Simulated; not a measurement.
CsBrF₆: excitons and shallow donors from band masses and screening

Method: DFT LDA, scalar-relativistic, plane waves, PAW.

Cutoff 420 eV; k points 6×6×6 on the computed 8-atom cell (Γ-centred); Gaussian smearing, width 0.02 eV; no spin polarisation.

Relaxed cell: R-3, a = 7.592 Å, b = 7.592 Å, c = 7.698 Å, α = 90.00°, β = 90.00°, γ = 120.00°, 8 atoms in the primitive cell. Whether it is the stable form of this composition wasn't checked.

The calculation gives a Kohn–Sham gap of 4.03 eV, an electron mass of 2.39 mₑ and a hole mass of 2.7 mₑ (harmonic means over x, y, z and over the bands degenerate at each edge), and ε∞ = 3.57 (independent particles, mean of the diagonal). Masses and screening differ among the axes, which the isotropic model averages.

Estimate the binding energy and radius of a Wannier–Mott exciton and of a shallow donor, and say whether the hydrogenic model can hold.

The reduced mass is μ = mₙmₕ/(mₙ + mₕ) = 1.27 mₑ, with mₙ and mₕ the band masses. With E_b = 13.606 eV × μ/ε² and a = 0.529 Å × ε/μ (μ in mₑ) the exciton has E_b = 1358 meV and a = 1.5 Å. For a donor μ is the electron mass: 2563 meV and 0.8 Å. The radius isn't large against the shortest lattice vector (5.08 Å), so the continuum picture is doubtful and the numbers are only a scale. In a polar crystal the ions screen too, so a state bound more weakly than an optical phonon feels the larger static constant, which lowers the energy and widens the orbit. The other way, the small Kohn–Sham gap and the missing local fields make ε∞ too large and the masses tend to be too light, which underbinds.

Spin-orbit coupling is left out, which matters for the bands of heavy elements.

Time and hardware: 4 of the runs behind this (inputs of 8 atoms) needed 5.7 s to 3 min of wall time each, on 2 threads of Arm Neoverse V1 or virtual AMD Turin (Zen 5). Among them: LDA single point, 59 s. Launch command: `dft run input.yaml --threads 2 --pin off --max-ram 5120MiB --backend cpu --events-out ev --progress --plain --runs-dir out`. The hosts were shared with other jobs. The program was a development build.
